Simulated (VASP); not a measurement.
Write the native input for VASP 6.6.1 that does the following.

* Task: single point
* Functional: PBE
* Potentials or basis: VASP PAW PBE potentials, release 64 (Pt, Zn)
* Cutoff: 900 eV
* k mesh: 11 × 11 × 9
* Occupations: methfessel-paxton, width 0.05 eV
* Spin: no spin polarisation
* Further INCAR settings: ADDGRID = False; ALGO = Normal; EDIFF = 1e-08; NBANDS = 18

The structure of ZnPt lies in POSCAR:

```
ZnPt
1.0
    2.8640000000      0.0000000000      0.0000000000
    0.0000000000      2.8640000000      0.0000000000
    0.0000000000      0.0000000000      3.5100000000
Pt Zn
1 1
Direct
    0.0000000000      0.0000000000      0.0000000000
    0.5000000000      0.5000000000      0.5000000000
```

One way to write it, as run:

INCAR

```
SYSTEM = ZnPt
  PREC = Accurate
  ENCUT = 900
  EDIFF = 1E-8
  ISMEAR = 1
  SIGMA = 0.05
  LREAL = .False.
  LASPH = .True.
  NELM = 100
  ALGO = Normal
  ISIF = 2
  LWAVE = .False.
  LCHARG = .False.
  GGA = PE
  NBANDS = 18
  ADDGRID = .False.
```

KPOINTS

```
Automatic mesh
0
Gamma
  11 11 9
  0 0 0
```

Potentials or basis: VASP PAW PBE potentials, release 64 (Pt, Zn).

Launch:

```console
$ cat potpaw_PBE.64/Pt/POTCAR potpaw_PBE.64/Zn/POTCAR > POTCAR
$ mpirun -np 1 vasp_std > vasp.out
```

Results of the run:

```json
{
 "Pressure": "2.9 GPa",
 "Band gap on the k mesh": "none (metal or under the smearing width)"
}
```

Wall time 76 s on 1 thread of Intel(R) Xeon(R) Platinum 8259CL CPU @ 2.50GHz (Skylake/Cascade Lake) (shared host), peak memory 0.28 GiB.
